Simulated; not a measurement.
## BaAgSb: single run

input.yaml:

```yaml
crystal:
  lattice:
    - [2.437208, 4.221363, 0.0]
    - [-2.437208, 4.221363, 0.0]
    - [0.0, 0.0, 9.247987]
  atoms:
    - { symbol: Ag, position: [0.0, 0.0, 0.0] }
    - { symbol: Ag, position: [0.0, 0.0, 0.5] }
    - { symbol: Sb, position: [0.3333, 0.3334, 0.75] }
    - { symbol: Sb, position: [0.6666, 0.6667, 0.25] }
    - { symbol: Ba, position: [0.3333, 0.3334, 0.25] }
    - { symbol: Ba, position: [0.6666, 0.6667, 0.75] }
  symmetry: { tolerance: 0.0003 }
kpoints:
  mp_grid: { grid: [4, 4, 2], shift: [0, 0, 0] }
magnetization:
  spin_polarized: false
scf:
  occupations: { method: fermi_dirac }
  initial_density: { chi_scale: 0.1 }
hamiltonian:
  pseudopotentials: { kind: paw }
  xc: pbe
basis:
  ecutwfc: 420
output:
  forces: true
  stress: true
  eigenvalues: true
```

Launch command:

```bash
dft run input.yaml --threads 1 --pin off --max-ram 2560MiB --backend cpu --events-out ev --progress --plain --runs-dir out
```

Origin of the cell: a database entry, scaled a little.

The smearing width isn't typed, so it takes its default of 0.1 eV.

Output (shortened):

```
Warning: the atoms were moved onto the symmetric positions of the space group found under crystal.symmetry.tolerance 3.0e-4 (fractional; no operation is sought that the atoms, as they stand i […]
Pseudopotentials: kind: paw
Pseudopotential: Ag, paw, valence charge 19, recommended cutoff 420 eV (normal), Ag.paw
Pseudopotential: Sb, paw, valence charge 15, recommended cutoff 420 eV (normal), Sb.paw
Pseudopotential: Ba, paw, valence charge 10, recommended cutoff 420 eV (normal), Ba.paw
Functional definition: PBE
  exchange = pbe_x(kappa = kappa, mu = beta*pi^2/3)
  correlation = pbe_c(beta = beta)
Crystal: 6 atoms, lattice volume = 190.293 Å³
Basis set: ecut = 420 eV, 3697 PW (Γ), exchange–correlation on 72×72×128 points (8 copies of the dense FFT grid, shifted against one another)
Bands: 53, of which v1, the nominal top of the filled ones, is band 44 counted from 1 (43 counted from 0)
Symmetry: 24 space group operations
[… 8 lines left out …]
Initial density: superposition of atomic densities (chi_scale 0.1, normalization cell, long waves kept (reshape's long-wave potential 0.00 eV rms))
Functional: x = pbe(κ = 0.804, μ = 0.219515), c = pbe(β = 0.066725)
SCF iter   1: F=—  HF=-40052.080004 eV  Δρ=8.50e-2  dr2=2.85e1
SCF iter   2: F=—  HF=-40048.822182 eV  Δρ=4.10e-2  dr2=9.01e0  defer=3
SCF iter   3: F=—  HF=-40046.861187 eV  Δρ=1.91e-2  dr2=1.60e0  defer=4
SCF iter   4: F=—  HF=-40046.478300 eV  Δρ=5.27e-3  dr2=1.13e-1  defer=4
SCF iter   5: F=—  HF=-40046.449047 eV  Δρ=9.31e-4  dr2=2.58e-3  defer=4
SCF iter   6: F=—  HF=-40046.449398 eV  Δρ=2.93e-4  dr2=2.59e-4  defer=4
SCF iter   7: F=—  HF=-40046.449465 eV  Δρ=1.12e-4  dr2=4.22e-5  defer=4
SCF iter   8: F=—  HF=-40046.449471 eV  Δρ=2.60e-5  dr2=1.64e-6  defer=4
SCF iter   9: F=—  HF=-40046.449472 eV  Δρ=8.71e-6  dr2=2.85e-7  defer=4
SCF iter  10: F=-40046.449472 eV  HF=-40046.449472 eV  Δρ=1.30e-6  dr2=6.03e-9
SCF 1 converged in 10 iterations: F = -40046.449472 eV  dr2 = 6.03e-9
SCF converged after 10 iterations
Free energy (F): -40046.449472 eV
Harris-Foulkes:  -40046.449472 eV  (|F-HF|=7.28e-12)
Internal energy: -40046.359503 eV  (E = F + TS)
E sigma→0 (E₀):  -40046.404488 eV
Entropy (-TS):   -0.089969 eV (-14.995 meV/atom)
Fermi energy:    9.527113 eV
--- Per-component energies (eV) ---
  E_band       = -1146.209839
  E_kinetic    = 1824.133050
  E_local      = -10499.270294  (includes V_loc(G=0)·N_el)
  E_nonlocal   = 1004.477930
  E_hartree    = 4676.832273
  E_xc         = -986.492415
  E_vxc        = -938.450777  (∫ρ·V_xc dr)
  E_paw        = -27411.171628  (= ΣΔE_a)
  E_vpaw       = -1890.767890  (= ΣTr[D̂ρ^β])
  E_aug_tail   = 0.000620  (compensation charges beyond the density's cutoff)
  E_ewald      = -8654.869040
  E_smearing   = -0.089969  (= −TS)
  Σ components = -40046.449472   (vs F -40046.449472, Δ=0.00e0)
--- Forces (eV/Å), atoms counted from 1 ---
  atom   1  Ag     0.000000     0.000000     0.000000
  atom   2  Ag     0.000000     0.000000     0.000000
  atom   3  Sb     0.000000     0.000000     0.000000
  atom   4  Sb    -0.000000    -0.000000     0.000000
  atom   5  Ba     0.000000     0.000000     0.000000
  atom   6  Ba     0.000000    -0.000000     0.000000
  max |Σ_I F_I| component: 4.16e-17 eV/Å
--- Stress (GPa, compression-positive) ---
       19.719180       0.000000       0.000000
        0.000000      19.719180      -0.000000
        0.000000      -0.000000      -5.848604
  P = ⅓ Tr σ = 11.1966 GPa (111.966 kbar)
```

Caveats: no spin-orbit coupling, though heavy elements are present; the k mesh is coarse if the cell is a metal.

It ran for 5.3 s on 1 thread of Arm Neoverse V2, on a shared host, peak memory 0.44 GiB, from the program's own first density.
